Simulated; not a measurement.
## TlCl with iodine replacing Cl: Gradients around a point defect

Defect: iodine replacing Cl, neutral cell, 32 atoms; a supercell of TlCl (CsCl type, Pm-3m) built from a Materials Project structure (computed, not necessarily an observed phase), with all atoms left at the host's positions.

Space group Fm-3m (No. 225); a = 15.3499 Å.

```
site  Wyckoff  site symmetry       x       y       z
 Tl1      32f            .3m  0.3750  0.8750  0.8750
 Tl6      32f            .3m  0.6250  0.1250  0.3750
   I       4b           m-3m  0.5000  0.0000  0.0000
Cl18      24d           m.mm  0.5000  0.2500  0.2500
Cl21       8c           -43m  0.7500  0.2500  0.2500
Cl24      24e           4m.m  0.7500  0.5000  0.5000
Cl28       4a           m-3m  0.0000  0.5000  0.5000
```

One atom of each set is listed; the run and its k-mesh use a cell of 32 atoms with edges of 10.85, 10.85, 10.85 Å.

The numbers come from a DFT calculation (PBE, plane waves and PAW, scalar-relativistic, 420 eV cutoff, Γ-centred 2×2×2 k-points, Fermi–Dirac smearing 0.01 eV).

Conventions: |V_zz| ≥ |V_yy| ≥ |V_xx|, η = (V_xx − V_yy)/V_zz, C_Q = eQV_zz/h.

Moments used: Q(127I) = -688.2 mb; Q(35Cl) = -81.12 mb. A dash for C_Q marks nuclei without such a moment.

Task: What gradients do the nuclei at and around the defect feel?

Result: The run is not spin-polarised.

```csv
site,atoms alike,distance (Å),to the next image (Å),V_zz (10²¹ V/m²),η,C_Q (MHz)
I,1,0.00,10.85,0.00,–,0
Tl1,8,3.32,8.36,-5.46,0.00,–
Cl24,6,3.84,8.58,0.008,0.00,-0.015
Cl18,6,5.43,5.43,-0.051,0.57,0.101
Tl6,8,6.36,6.36,-0.35,0.00,–
Cl21,2,6.65,6.65,0.00,–,0
Cl28,1,7.67,7.67,0.00,–,0
```

In the pure host every site is cubic and has no gradient, so all of these come from the defect and its images; values under about 0.05 can also be numerical noise.

The impurity has 8 Tl at 3.32 Å.

The defect repeats with the cell of 32 atoms, so it feels its images. Cl18, Tl6, Cl21 and Cl28 lie about as near to a second image as to the first, so V_zz and η there (zeros too) aren't those beside a lone defect. Spin–orbit coupling is left out, which by the program's warning shifts gradients at and beside heavy atoms such as Tl by some per cent, and by up to a factor of two. The neighbours have not yet relaxed around the defect (largest force 0.37 eV/Å), and relaxing can change the values around it severalfold.

Timing: the run behind this (32 atoms in its input) took 52 s (wall time) on one thread of Arm Neoverse V2. Command: `dft run input.yaml --threads 1 --pin off --max-ram 3072MiB --backend cpu --events-out ev --progress --plain --runs-dir out`. The machine was shared, and the program was a development build.
